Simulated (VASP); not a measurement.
TlCu2S2 (Thalcusite):

```
CELL_PARAMETERS angstrom
-1.88855 1.88855 6.68955
1.88855 -1.88855 6.68955
1.88855 1.88855 -6.68955
ATOMIC_POSITIONS crystal
Tl 0.00000 0.00000 0.00000
Cu 0.25000 0.75000 0.50000
Cu 0.75000 0.25000 0.50000
S 0.64000 0.64000 0.00000
S 0.36000 0.36000 0.00000
```

Base run:

- Program: VASP 6.6.1
- Functional: AM05
- Potentials or basis: VASP PAW PBE potentials, release 64 (Tl_d, Cu, S)
- Cutoff: 520 eV
- k mesh: 7 × 7 × 7
- Occupations: fermi-dirac, width 0.05 eV
- Spin: no spin polarisation

Its results: pressure -4.1 GPa; largest force 1.002 eV/Å.

**Question.** After a change of settings the same cell gave: pressure 0.0 GPa; largest force 0.701 eV/Å. Which change was it?
A. functional from AM05 to PBEsol
B. functional from AM05 to PW91
C. functional from AM05 to BLYP
D. functional from AM05 to RPBE

**Answer.** B.

PW91 binds less tightly than AM05, so the same cell stands under more pressure.

Caveats: the PAW data sets were made with another functional, which shifts forces and pressure a little; the run has no spin polarisation.

Runs at the PBE level aren't shown here.

Run times: 8 timed runs behind this (inputs of 5 atoms) took 12 to 45 min of wall time each (median 14 min), on one MPI rank of Intel Xeon 6975P-C (Granite Rapids). Among them: PBEsol band structure, 12 min; PW91 band structure, 13 min; BLYP band structure, 14 min; AM05 band structure, 14 min. This isn't a like-for-like benchmark. The hosts were shared with other jobs.
